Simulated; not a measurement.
## BiF₃, a database entry at a rescaled volume

```
CELL_PARAMETERS angstrom
0.00000 2.92287 2.92287
2.92287 0.00000 2.92287
2.92287 2.92287 0.00000
ATOMIC_POSITIONS crystal
Bi 0.00000 0.00000 0.00000
F 0.50000 0.50000 0.50000
F 0.25000 0.25000 0.25000
F 0.75000 0.75000 0.75000
```

Method: r2SCAN, no spin polarisation; PAW, plane waves to 500 eV, 8×8×8 Γ-centred mesh, fermi-dirac occupations (width 0.089 eV), atoms fixed.

Question: Metal or insulator? Give the gap.

Answer: The gap is 4.38 eV, indirect (the least direct gap found is 4.55 eV).

Question: Is it stable against the elements?

Answer: -2.36 eV an atom against the elements' usual phases (free molecules for gases, crystals otherwise, with no correction for O₂ or N₂), so it is bound against them; other compounds may still compete. Relaxing would lower it.

Question: What does the stress say?

Answer: The pressure is -9.0 GPa (compression positive), so with the atoms held at these fractions the cell would first shrink.

Question: Give the Bader charges.

Answer: Bader charges in e: Bi +2.30, F -0.77. In the mean Bi gives up most and F takes most.

Origin: a database entry at a rescaled volume. Caveats: no spin-orbit coupling, which can shift this gap by tenths of an eV.

Run time: the run behind this (4 atoms in its input) took 32 s of wall time on one thread of Intel Xeon Platinum 8375C (Ice Lake), with a peak memory of 0.55 GiB. The command was `dft run input.yaml --threads 1 --pin off --max-ram 2560MiB --backend cpu --events-out ev --progress --plain --runs-dir out`. The host was shared, and the program was a development build.
